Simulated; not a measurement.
# LiH with an H vacancy: Gradients and hyperfine constants around a point defect

Defect: an H vacancy, neutral cell, 53 atoms; a supercell of LiH (rock salt type, Fm-3m) built from a Materials Project structure (computed, not necessarily an observed phase), with all atoms left at the host's positions.

```xyz
53
Lattice="0.0000 6.0259 6.0259 6.0259 0.0000 6.0259 6.0259 6.0259 0.0000" Properties=species:S:1:pos:R:3 pbc="T T T"
Li    0.0000    0.0000    0.0000
Li    2.0086    2.0086    0.0000
Li    4.0172    4.0172    0.0000
Li    2.0086    0.0000    2.0086
Li    4.0172    2.0086    2.0086
Li    6.0259    4.0172    2.0086
Li    4.0172    0.0000    4.0172
Li    6.0259    2.0086    4.0172
Li    8.0345    4.0172    4.0172
Li    0.0000    2.0086    2.0086
Li    2.0086    4.0172    2.0086
Li    4.0172    6.0259    2.0086
Li    2.0086    2.0086    4.0172
Li    4.0172    4.0172    4.0172
Li    6.0259    6.0259    4.0172
Li    4.0172    2.0086    6.0259
Li    6.0259    4.0172    6.0259
Li    8.0345    6.0259    6.0259
Li    0.0000    4.0172    4.0172
Li    2.0086    6.0259    4.0172
Li    4.0172    8.0345    4.0172
Li    2.0086    4.0172    6.0259
Li    4.0172    6.0259    6.0259
Li    6.0259    8.0345    6.0259
Li    4.0172    4.0172    8.0345
Li    6.0259    6.0259    8.0345
Li    8.0345    8.0345    8.0345
H     4.0172    4.0172    2.0086
H     6.0259    6.0259    2.0086
H     4.0172    2.0086    4.0172
H     6.0259    4.0172    4.0172
H     8.0345    6.0259    4.0172
H     6.0259    2.0086    6.0259
H     8.0345    4.0172    6.0259
H    10.0431    6.0259    6.0259
H     2.0086    4.0172    4.0172
H     4.0172    6.0259    4.0172
H     6.0259    8.0345    4.0172
H     4.0172    4.0172    6.0259
H     6.0259    6.0259    6.0259
H     8.0345    8.0345    6.0259
H     6.0259    4.0172    8.0345
H     8.0345    6.0259    8.0345
H    10.0431    8.0345    8.0345
H     2.0086    6.0259    6.0259
H     4.0172    8.0345    6.0259
H     6.0259   10.0431    6.0259
H     4.0172    6.0259    8.0345
H     6.0259    8.0345    8.0345
H     8.0345   10.0431    8.0345
H     6.0259    6.0259   10.0431
H     8.0345    8.0345   10.0431
H    10.0431   10.0431   10.0431
```

Sites (sets of like atoms) are named by element and the number of their first atom in this list.

The vacancy sits at fractional position (0.1667, 0.1667, 0.1667).

Method: Kohn–Sham DFT, PBE, plane waves and PAW, scalar-relativistic, collinear spin, 420 eV cutoff, Γ-centred 3×3×3 k-points, Fermi–Dirac smearing 0.01 eV. Start moments as typed (μB): 0 0.5 0 0.5 0.5 0 0 0 0 0.5 0.5 0 0.5 0 0 0 0 0 0 0 0 0 0 0 0 0 0 0 0 0 0 0 0 0 0 0 0 0 0 0 0 0 0 0 0 0 0 0 0 0 0 0 0 by atom.

C_Q = eQV_zz/h, which is 24.18 MHz for Q = 1 b and V_zz = 10²¹ V/m²; η = (V_xx − V_yy)/V_zz.

Moments used: Q(7Li) = -40.10 mb; Q(2H) = 2.858 mb.

A_iso = (2μ₀/3) g_e μB g_N μN ρ_s(0)/(2S h), the Fermi-contact part, from the all-electron spin density at the nucleus; none is given for heavy atoms that carry spin.

Problem. What gradients do the nuclei at and around the defect feel?

Solution. The cell carries 1 unpaired electron (S = 1/2).

```tsv
site	atoms alike	distance (Å)	V_zz (10²¹ V/m²)	η	C_Q (MHz)	m (μB)	A_iso (MHz)
Li2	6	2.01	0.021	0.00	-0.021	0.02	31.3 (7Li)
H28	12	2.84	-0.015	0.04	-0.001	0.00	5.7 (1H)
Li1	8	3.48	<0.005	–	≈0	0.00	2.5 (7Li)
H41	6	4.02	<0.005	–	≈0	0.00	3.5 (1H)
Li6	12	4.49	<0.005	–	≈0	0.00	0.6 (7Li)
H31	8	4.92	<0.005	–	≈0	0.00	2.7 (1H)
Li27	1	6.03	0.00	–	0	0.00	0.6 (7Li)
```

In the pure host every site is cubic and has no gradient, so all of these come from the defect and its images; values under about 0.05 can also be numerical noise.

The defect repeats with the cell of 53 atoms, so it feels its images. Li6, H31 and Li27 lie about as near to a second image as to the first, so V_zz and η there (zeros too) aren't those beside a lone defect. The neighbours have not yet relaxed around the defect (largest force 0.24 eV/Å), so a real crystal will differ. Semilocal functionals spread defect spins too far and underestimate core polarisation.

Timing: the run behind this (53 atoms in its input) needed 76 s (wall time) on one thread of Arm Neoverse V1. Command: `dft run input.yaml --threads 1 --pin off --max-ram 3072MiB --backend cpu --events-out ev --progress --plain --runs-dir out`. The machine was shared with other jobs. The program was a development build.
